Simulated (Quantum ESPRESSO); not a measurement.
# PtS2 (P-3m1) in Quantum ESPRESSO: further runs

The runs below take PtS2 through single point, equation of state, with PBE.

All numbers are computed with Quantum ESPRESSO 7.5; they aren't measurements. Logs are shortened: lines on timing, memory, paths and dates and some standing lists are left out, and cuts for length are marked.

## (1) Starting point

The structure is trigonal, space group P-3m1 (No. 164). The conventional cell has a = 3.543 Å, b = 3.543 Å, c = 5.039 Å, α = 90.00°, β = 90.00°, γ = 120.00°. Pt (site symmetry -3m) has 6 S at 2.34 Å as nearest neighbours. S (site symmetry 3m) has 3 Pt at 2.34 Å as nearest neighbours.

## (2) Single point, PBE, spin-orbit coupling, no magnetisation, 17.17 Å³/atom

pw.in reads:

```
&CONTROL
  calculation = 'scf'
  prefix = 'pwscf'
  outdir = './tmp'
  pseudo_dir = './pseudo'
  tprnfor = .true.
  tstress = .true.
  disk_io = 'nowf'
/
&SYSTEM
  ibrav = 0
  nat = 3
  ntyp = 2
  ecutwfc = 84
  nbnd = 44
  occupations = 'smearing'
  smearing = 'fd'
  degauss = 0.00367493
  noncolin = .true.
  lspinorb = .true.
/
&ELECTRONS
  conv_thr = 6d-10
  electron_maxstep = 120
  mixing_beta = 0.5
/
ATOMIC_SPECIES
Pt   195.0840 Pt.upf
S     32.0600 S.upf
CELL_PARAMETERS angstrom
   3.4708695004    0.0000000000    0.0000000000
  -1.7354347502    3.0058611606    0.0000000000
   0.0000000000    0.0000000000    4.9359384846
ATOMIC_POSITIONS crystal
Pt     0.0000000000    0.0000000000    0.0000000000
S      0.6666666667    0.3333333333    0.7730000000
S      0.3333333333    0.6666666667    0.2270000000
K_POINTS automatic
5 5 3 0 0 0
```

Potentials or basis: PseudoDojo 0.4 FR PBE standard.

On the command line:

```bash
OMP_NUM_THREADS=1 pw.x -in pw.in > pw.out
```

pw.out:

```text
This program is part of the open-source Quantum ESPRESSO suite
     for quantum simulation of materials; please cite
         "P. Giannozzi et al., J. Phys.:Condens. Matter 21 395502 (2009);
         "P. Giannozzi et al., J. Phys.:Condens. Matter 29 465901 (2017);
         "P. Giannozzi et al., J. Chem. Phys. 152 154105 (2020);
     in publications or presentations arising from this work. More details at

     Message from routine setup:
     using ibrav=0 with symmetry is DISCOURAGED, use correct ibrav instead

     G-vector sticks info
     --------------------
     sticks:   dense  smooth     PW     G-vecs:    dense   smooth      PW
     Sum        1003    1003    283                36157    36157    5471

     Using Slab Decomposition

     bravais-lattice index     =            0
     lattice parameter (alat)  =       6.5590  a.u.
     unit-cell volume          =     347.5150 (a.u.)^3
     number of atoms/cell      =            3
     number of atomic types    =            2
     number of electrons       =        30.00
     number of Kohn-Sham states=           44
     kinetic-energy cutoff     =      84.0000  Ry
     charge density cutoff     =     336.0000  Ry
     scf convergence threshold =      6.0E-10
     mixing beta               =       0.5000
     number of iterations used =            8  plain     mixing
     Exchange-correlation= PBE
                           (   1   4   3   4   0   0   0)
     Non magnetic calculation with spin-orbit

     celldm(1)=   6.558993  celldm(2)=   0.000000  celldm(3)=   0.000000
     celldm(4)=   0.000000  celldm(5)=   0.000000  celldm(6)=   0.000000

     crystal axes: (cart. coord. in units of alat)
               a(1) = (   1.000000   0.000000   0.000000 )
               a(2) = (  -0.500000   0.866025   0.000000 )
               a(3) = (   0.000000   0.000000   1.422104 )

     reciprocal axes: (cart. coord. in units 2 pi/alat)
               b(1) = (  1.000000  0.577350 -0.000000 )
               b(2) = (  0.000000  1.154701  0.000000 )
               b(3) = (  0.000000 -0.000000  0.703183 )

     PseudoPot. # 1 for Pt read from file:
     Pt.upf
     Pseudo is Norm-conserving + core correction, Zval = 18.0
     Generated using ONCVPSP code by D. R. Hamann
     Using radial grid of 1374 points, 14 beta functions with:
                l(1) =   0
                l(2) =   0
                l(3) =   1
                l(4) =   1
                l(5) =   1
                l(6) =   1
                l(7) =   2
                l(8) =   2
                l(9) =   2
               l(10) =   2
               l(11) =   3
               l(12) =   3
               l(13) =   3
               l(14) =   3

     PseudoPot. # 2 for S  read from file:
     S.upf
     Pseudo is Norm-conserving + core correction, Zval =  6.0
     Generated using ONCVPSP code by D. R. Hamann
     Using radial grid of 1146 points, 10 beta functions with:
                l(1) =   0
                l(2) =   0
                l(3) =   1
                l(4) =   1
                l(5) =   1
                l(6) =   1
                l(7) =   2
                l(8) =   2
                l(9) =   2
               l(10) =   2

     atomic species   valence    mass     pseudopotential
     Pt               18.00   195.08400     Pt( 1.00)
     S                 6.00    32.06000     S ( 1.00)

     12 Sym. Ops., with inversion, found

   Cartesian axes

     site n.     atom                  positions (alat units)
         1        Pt     tau(   1) = (   0.0000000   0.0000000   0.0000000  )
         2        S      tau(   2) = (   0.5000000   0.2886751   1.0992866  )
         3        S      tau(   3) = (  -0.0000000   0.5773503   0.3228177  )

     number of k points=    12  Fermi-Dirac smearing, width (Ry)=  0.0037
                       cart. coord. in units 2pi/alat
        k(    1) = (   0.0000000   0.0000000   0.0000000), wk =   0.0133333
        k(    2) = (   0.0000000   0.0000000   0.2343944), wk =   0.0266667
        k(    3) = (   0.0000000   0.2309401   0.0000000), wk =   0.0800000
        k(    4) = (   0.0000000   0.2309401   0.2343944), wk =   0.0800000
        k(    5) = (   0.0000000   0.4618802   0.0000000), wk =   0.0800000
        k(    6) = (   0.0000000   0.4618802   0.2343944), wk =   0.0800000
        k(    7) = (   0.2000000   0.3464102   0.0000000), wk =   0.0800000
        k(    8) = (   0.2000000   0.3464102   0.2343944), wk =   0.1600000
        k(    9) = (   0.2000000   0.5773503   0.0000000), wk =   0.0800000
        k(   10) = (   0.2000000   0.5773503   0.2343944), wk =   0.1600000
        k(   11) = (   0.0000000   0.2309401  -0.2343944), wk =   0.0800000
        k(   12) = (   0.0000000   0.4618802  -0.2343944), wk =   0.0800000

     Dense  grid:    36157 G-vectors     FFT dimensions: (  40,  40,  60)

     Initial potential from superposition of free atoms

     starting charge      29.9998, renormalised to      30.0000
     Starting wfcs are   36 randomized atomic wfcs +    8 random wfcs

     Self-consistent Calculation

     iteration #  1     ecut=    84.00 Ry     beta= 0.50
     Davidson diagonalization with overlap
     ethr =  1.00E-02,  avg # of iterations =  6.9

     total energy              =    -305.61167058 Ry
     estimated scf accuracy    <       0.46547067 Ry

     iteration #  2     ecut=    84.00 Ry     beta= 0.50
     Davidson diagonalization with overlap
     ethr =  1.55E-03,  avg # of iterations =  2.7

     total energy              =    -305.73100482 Ry
     estimated scf accuracy    <       0.51182529 Ry

     iteration #  3     ecut=    84.00 Ry     beta= 0.50
     Davidson diagonalization with overlap
     ethr =  1.55E-03,  avg # of iterations =  1.4

     total energy              =    -305.81548713 Ry
     estimated scf accuracy    <       0.00506653 Ry

     iteration #  4     ecut=    84.00 Ry     beta= 0.50
     Davidson diagonalization with overlap
     ethr =  1.69E-05,  avg # of iterations =  7.9

     total energy              =    -305.81644714 Ry
     estimated scf accuracy    <       0.00092645 Ry

     iteration #  5     ecut=    84.00 Ry     beta= 0.50
     Davidson diagonalization with overlap
     ethr =  3.09E-06,  avg # of iterations =  2.8
[... 8 lines left out ...]
     total energy              =    -305.81655934 Ry
     estimated scf accuracy    <       0.00000060 Ry

     iteration #  7     ecut=    84.00 Ry     beta= 0.50
     Davidson diagonalization with overlap
     ethr =  2.00E-09,  avg # of iterations =  2.0

     total energy              =    -305.81655950 Ry
     estimated scf accuracy    <       0.00000005 Ry

     iteration #  8     ecut=    84.00 Ry     beta= 0.50
     Davidson diagonalization with overlap
     ethr =  1.72E-10,  avg # of iterations =  2.2

     total energy              =    -305.81655950 Ry
     estimated scf accuracy    <          7.1E-09 Ry

     iteration #  9     ecut=    84.00 Ry     beta= 0.50
     Davidson diagonalization with overlap
     ethr =  2.38E-11,  avg # of iterations =  2.4

     End of self-consistent calculation

          k = 0.0000 0.0000 0.0000 (  4551 PWs)   bands (ev):

   -87.4256 -87.4256 -52.7197 -52.7197 -37.8396 -37.8396 -37.7225 -37.7225
    -3.9727  -3.9727  -0.3108  -0.3108   4.3296   4.3296   4.5933   4.5933
     4.8515   4.8515   7.6979   7.6979   7.9541   7.9541  10.3854  10.3854
    10.8142  10.8142  11.1314  11.1314  12.0269  12.0269  14.7149  14.7149
    15.0339  15.0339  16.8372  16.8372  18.5052  18.5052  19.6083  19.6083
    20.3215  20.3215  24.4650  24.4659

          k = 0.0000 0.0000 0.2344 (  4527 PWs)   bands (ev):

   -87.4256 -87.4256 -52.7197 -52.7197 -37.8396 -37.8396 -37.7225 -37.7225
    -3.7614  -3.7614  -0.9139  -0.9139   4.3441   4.3441   4.7135   4.7135
     5.7147   5.7147   7.7396   7.7396   7.9304   7.9304   9.8131   9.8131
    10.6814  10.6814  10.9662  10.9662  11.5385  11.5385  15.1216  15.1216
    15.4353  15.4353  17.1650  17.1650  19.3323  19.3323  19.7785  19.7785
    20.1662  20.1662  22.5032  22.5033

          k = 0.0000 0.2309 0.0000 (  4535 PWs)   bands (ev):

   -87.4254 -87.4254 -52.7213 -52.7213 -37.8501 -37.8501 -37.7243 -37.7243
    -3.4001  -3.4001  -0.7007  -0.7007   4.7011   4.7011   5.0720   5.0720
     5.3598   5.3598   6.9924   6.9924   7.5771   7.5771   9.1943   9.1943
    10.6119  10.6119  11.0078  11.0078  11.9417  11.9417  13.7742  13.7742
    14.6793  14.6793  17.8350  17.8350  19.7665  19.7665  20.5625  20.5625
    21.4037  21.4037  21.8852  21.8852

          k = 0.0000 0.2309 0.2344 (  4524 PWs)   bands (ev):

   -87.4254 -87.4254 -52.7213 -52.7213 -37.8501 -37.8501 -37.7244 -37.7244
    -3.2010  -3.2010  -1.0783  -1.0783   4.4575   4.4575   4.9431   4.9431
     6.1297   6.1297   6.9686   6.9686   7.5758   7.5758   9.2082   9.2082
    10.7509  10.7509  10.9635  10.9635  12.1111  12.1111  13.6271  13.6271
    14.2892  14.2892  17.5820  17.5820  19.3756  19.3756  20.6396  20.6396
    21.7487  21.7487  22.2052  22.2052
[... 30 lines left out ...]
   -87.4250 -87.4250 -52.7234 -52.7234 -37.8638 -37.8638 -37.7267 -37.7267
    -2.2740  -2.2740  -1.3288  -1.3288   4.7696   4.7696   5.0980   5.0980
     6.1129   6.1129   6.6820   6.6820   7.3383   7.3383   8.7796   8.7796
     9.8883   9.8883  10.3729  10.3729  11.1810  11.1810  13.6906  13.6906
    14.3647  14.3647  18.8823  18.8823  19.3197  19.3197  20.4857  20.4857
    21.1908  21.1908  22.2535  22.2536

          k = 0.2000 0.5774 0.0000 (  4520 PWs)   bands (ev):

   -87.4249 -87.4249 -52.7247 -52.7247 -37.8722 -37.8722 -37.7283 -37.7283
    -1.5934  -1.5934  -1.4277  -1.4277   4.4363   4.4363   5.2720   5.2720
     6.1081   6.1081   7.0326   7.0326   7.4834   7.4834   8.4182   8.4182
     9.0103   9.0103   9.8460   9.8460  10.9404  10.9404  13.6363  13.6363
    13.9261  13.9261  18.0191  18.0191  19.8439  19.8439  20.6755  20.6755
    22.0849  22.0849  22.4358  22.4358

          k = 0.2000 0.5774 0.2344 (  4521 PWs)   bands (ev):

   -87.4249 -87.4249 -52.7247 -52.7247 -37.8722 -37.8722 -37.7283 -37.7283
    -1.6387  -1.6387  -1.3350  -1.3350   4.3277   4.3277   5.1864   5.1864
     6.1652   6.1652   7.0299   7.0299   7.5148   7.5148   8.4134   8.4134
     8.7654   8.7654  10.0397  10.0397  10.6403  10.6403  13.9841  13.9841
    14.7488  14.7488  18.4893  18.4893  19.4701  19.4701  20.6406  20.6406
    21.4404  21.4404  22.2104  22.2104

          k = 0.0000 0.2309-0.2344 (  4524 PWs)   bands (ev):

   -87.4254 -87.4254 -52.7213 -52.7213 -37.8501 -37.8501 -37.7244 -37.7244
    -3.1858  -3.1858  -1.1206  -1.1206   4.5336   4.5336   4.9751   4.9751
     6.1026   6.1026   7.0411   7.0411   7.5779   7.5779   9.3620   9.3620
    10.4090  10.4090  10.8379  10.8379  11.6473  11.6473  13.7241  13.7241
    14.8593  14.8593  18.3946  18.3946  19.7006  19.7006  20.0590  20.0590
    21.1037  21.1037  21.9612  21.9612

          k = 0.0000 0.4619-0.2344 (  4508 PWs)   bands (ev):

   -87.4250 -87.4250 -52.7239 -52.7239 -37.8674 -37.8674 -37.7269 -37.7269
    -1.9706  -1.9706  -1.4225  -1.4225   4.2595   4.2595   5.3635   5.3635
     6.1377   6.1377   7.0141   7.0141   7.8600   7.8600   8.6902   8.6902
     9.5207   9.5207   9.6789   9.6789  10.4451  10.4451  14.6361  14.6361
    14.9763  14.9763  17.1284  17.1284  18.8317  18.8317  20.4399  20.4399
    21.9149  21.9149  22.2963  22.2964

     the Fermi energy is    12.7943 ev

!    total energy              =    -305.81655950 Ry
     estimated scf accuracy    <          5.4E-10 Ry
     smearing contrib. (-TS)   =      -0.00000002 Ry
     internal energy E=F+TS    =    -305.81655948 Ry

     The total energy is F=E-TS. E is the sum of the following terms:
     one-electron contribution =    -150.36249986 Ry
     hartree contribution      =      87.50983378 Ry
     xc contribution           =     -60.62491834 Ry
     ewald contribution        =    -182.33897506 Ry

     convergence has been achieved in   9 iterations

     Forces acting on atoms (cartesian axes, Ry/au):

     atom    1 type  1   force =     0.00000000    0.00000000    0.00000000
     atom    2 type  2   force =     0.00000000    0.00000000   -0.09160276
     atom    3 type  2   force =    -0.00000000   -0.00000000    0.09160276

     Total force =     0.129546     Total SCF correction =     0.000044

     Computing stress (Cartesian axis) and pressure

          total   stress  (Ry/bohr**3)                   (kbar)     P=      240.29
   0.00180584   0.00000000   0.00000000          265.65        0.00        0.00
   0.00000000   0.00180584   0.00000000            0.00      265.65        0.00
   0.00000000   0.00000000   0.00128877            0.00        0.00      189.58

=------------------------------------------------------------------------------=
   JOB DONE.
=------------------------------------------------------------------------------=
```

It took 81 s on 1 thread of Intel Xeon at 2.60GHz (Ice Lake), shared host; peak memory 0.21 GiB.

What came out:

```
Free energy            : -4160.8463 eV
Pressure               : 24.0 GPa
Largest force          : 2.355 eV/Å
Band gap on the k mesh : 1.37 eV, indirect (least direct gap 1.52 eV)
```

Caveat: the k mesh is coarse (spacing up to 0.42 Å⁻¹), so the values aren't converged; an odd mesh through Γ misses points on the zone boundary, where band edges often lie; forces of over 1 eV/Å show positions far from the minimum, so gaps and moduli don't describe the material at rest.

## (3) Single point, PBE, spin-orbit coupling, no magnetisation, 17.53 Å³/atom

pw.in: that of step 2 with these lines changed.

```diff
@@ -30,5 +30,5 @@
 CELL_PARAMETERS angstrom
-   3.4708695004    0.0000000000    0.0000000000
-  -1.7354347502    3.0058611606    0.0000000000
-   0.0000000000    0.0000000000    4.9359384846
+   3.4953130487    0.0000000000    0.0000000000
+  -1.7476565244    3.0270298944    0.0000000000
+   0.0000000000    0.0000000000    4.9706997601
 ATOMIC_POSITIONS crystal
```

Potentials or basis: PseudoDojo 0.4 FR PBE standard.

On the command line:

```bash
OMP_NUM_THREADS=1 pw.x -in pw.in > pw.out
```

Run time: 81 s. Hardware: 1 thread of Intel Xeon at 2.60GHz (Ice Lake), shared host; peak memory 0.22 GiB.

The run converged. Its results:

```
Free energy            : -4160.9946 eV
Pressure               : 19.4 GPa
Largest force          : 1.973 eV/Å
Band gap on the k mesh : 1.37 eV, indirect (least direct gap 1.49 eV)
```

Caveat: the k mesh is coarse (spacing up to 0.42 Å⁻¹), so the values aren't converged; an odd mesh through Γ misses points on the zone boundary, where band edges often lie; forces of over 1 eV/Å show positions far from the minimum, so gaps and moduli don't describe the material at rest.

## (4) Single point, PBE, spin-orbit coupling, no magnetisation, 17.90 Å³/atom

pw.in: that of step 3 with these lines changed.

```diff
@@ -30,5 +30,5 @@
 CELL_PARAMETERS angstrom
-   3.4953130487    0.0000000000    0.0000000000
-  -1.7476565244    3.0270298944    0.0000000000
-   0.0000000000    0.0000000000    4.9706997601
+   3.5194194177    0.0000000000    0.0000000000
+  -1.7597097089    3.0479066223    0.0000000000
+   0.0000000000    0.0000000000    5.0049815314
 ATOMIC_POSITIONS crystal
```

On the command line:

```bash
OMP_NUM_THREADS=1 pw.x -in pw.in > pw.out
```

Wall time 82 s (1 thread of Intel Xeon at 2.60GHz (Ice Lake), shared host); peak memory 0.22 GiB.

The run converged. Its results:

| Quantity | Value |
| --- | --- |
| Free energy | -4161.1131 eV |
| Pressure | 15.3 GPa |
| Largest force | 1.621 eV/Å |
| Band gap on the k mesh | 1.37 eV, indirect (least direct gap 1.46 eV) |

Caveat: an odd mesh through Γ misses points on the zone boundary, where band edges often lie; forces of over 1 eV/Å show positions far from the minimum, so gaps and moduli don't describe the material at rest.

## (5) Single point, PBE, spin-orbit coupling, no magnetisation, 18.26 Å³/atom

pw.in: that of step 4 with these lines changed.

```diff
@@ -30,5 +30,5 @@
 CELL_PARAMETERS angstrom
-   3.5194194177    0.0000000000    0.0000000000
-  -1.7597097089    3.0479066223    0.0000000000
-   0.0000000000    0.0000000000    5.0049815314
+   3.5432000000    0.0000000000    0.0000000000
+  -1.7716000000    3.0685012107    0.0000000000
+   0.0000000000    0.0000000000    5.0388000000
 ATOMIC_POSITIONS crystal
```

On the command line:

```bash
OMP_NUM_THREADS=1 pw.x -in pw.in > pw.out
```

Run time: 84 s. Hardware: 1 thread of Intel Xeon at 2.60GHz (Ice Lake), shared host; peak memory 0.23 GiB.

Results (log left out):

```yaml
Free_energy: -4161.2047 eV
Pressure: 11.6 GPa
Largest_force: 1.297 eV/Å
Band_gap_on_the_k_mesh: 1.35 eV, indirect (least direct gap 1.43 eV)
```

Caveat: an odd mesh through Γ misses points on the zone boundary, where band edges often lie; forces of over 1 eV/Å show positions far from the minimum, so gaps and moduli don't describe the material at rest.

## (6) Single point, PBE, spin-orbit coupling, no magnetisation, 18.63 Å³/atom

pw.in: that of step 5 with these lines changed.

```diff
@@ -30,5 +30,5 @@
 CELL_PARAMETERS angstrom
-   3.5432000000    0.0000000000    0.0000000000
-  -1.7716000000    3.0685012107    0.0000000000
-   0.0000000000    0.0000000000    5.0388000000
+   3.5666655845    0.0000000000    0.0000000000
+  -1.7833327923    3.0888230030    0.0000000000
+   0.0000000000    0.0000000000    5.0721705089
 ATOMIC_POSITIONS crystal
```

Potentials or basis: PseudoDojo 0.4 FR PBE standard.

On the command line:

```bash
OMP_NUM_THREADS=1 pw.x -in pw.in > pw.out
```

Wall time 82 s (1 thread of Intel Xeon at 2.60GHz (Ice Lake), shared host); peak memory 0.23 GiB.

Results (log left out):

```yaml
Free_energy: -4161.2724 eV
Pressure: 8.2 GPa
Largest_force: 0.998 eV/Å
Band_gap_on_the_k_mesh: 1.31 eV, indirect (least direct gap 1.41 eV)
```

Caveat: an odd mesh through Γ misses points on the zone boundary, where band edges often lie.

## (7) Single point, PBE, spin-orbit coupling, no magnetisation, 18.99 Å³/atom

pw.in: that of step 6 with these lines changed.

```diff
@@ -30,5 +30,5 @@
 CELL_PARAMETERS angstrom
-   3.5666655845    0.0000000000    0.0000000000
-  -1.7833327923    3.0888230030    0.0000000000
-   0.0000000000    0.0000000000    5.0721705089
+   3.5898263996    0.0000000000    0.0000000000
+  -1.7949131998    3.1088808573    0.0000000000
+   0.0000000000    0.0000000000    5.1051076040
 ATOMIC_POSITIONS crystal
```

On the command line:

```bash
OMP_NUM_THREADS=1 pw.x -in pw.in > pw.out
```

Wall time 83 s (1 thread of Intel Xeon at 2.60GHz (Ice Lake), shared host); peak memory 0.23 GiB.

The run converged. Its results:

| Item | Value |
| --- | --- |
| Free energy | -4161.3184 eV |
| Pressure | 5.2 GPa |
| Largest force | 0.723 eV/Å |
| Band gap on the k mesh | 1.28 eV, indirect (least direct gap 1.38 eV) |

Caveat: an odd mesh through Γ misses points on the zone boundary, where band edges often lie.

## (8) Single point, PBE, spin-orbit coupling, no magnetisation, 19.36 Å³/atom

pw.in: that of step 7 with these lines changed.

```diff
@@ -30,5 +30,5 @@
 CELL_PARAMETERS angstrom
-   3.5898263996    0.0000000000    0.0000000000
-  -1.7949131998    3.1088808573    0.0000000000
-   0.0000000000    0.0000000000    5.1051076040
+   3.6126921524    0.0000000000    0.0000000000
+  -1.8063460762    3.1286831800    0.0000000000
+   0.0000000000    0.0000000000    5.1376250896
 ATOMIC_POSITIONS crystal
```

On the command line:

```bash
OMP_NUM_THREADS=1 pw.x -in pw.in > pw.out
```

Wall time 90 s (1 thread of Intel Xeon at 2.60GHz (Ice Lake), shared host); peak memory 0.24 GiB.

Results (log left out):

```yaml
Free_energy: -4161.3451 eV
Pressure: 2.6 GPa
Largest_force: 0.469 eV/Å
Band_gap_on_the_k_mesh: 1.26 eV, indirect (least direct gap 1.36 eV)
```

Caveat: an odd mesh through Γ misses points on the zone boundary, where band edges often lie.

## (9) Equation of state, PBE, spin-orbit coupling, no magnetisation

Potentials or basis: PseudoDojo 0.4 FR PBE standard.

This step only gathers the single runs of the series.

What came out:

```
Equilibrium volume                        : 19.75 Å³/atom (rough: see the caveat)
Bulk modulus at fixed shape and positions : 123 GPa (rough)
```

Energy against volume, from the lowest point:
```csv
volume (Å³/atom),energy (meV/atom)
17.165,166.26
17.531,116.82
17.896,77.33
18.261,46.77
18.626,24.23
18.992,8.89
19.357,0.00
```

Caveat: the k mesh is coarse (spacing up to 0.42 Å⁻¹), so the values aren't converged; the minimum lies near or beyond the end of the volumes run; the cell was scaled at fixed shape and fractional positions, which overstates the stiffness of a crystal with free parameters, most of all of layers and chains.
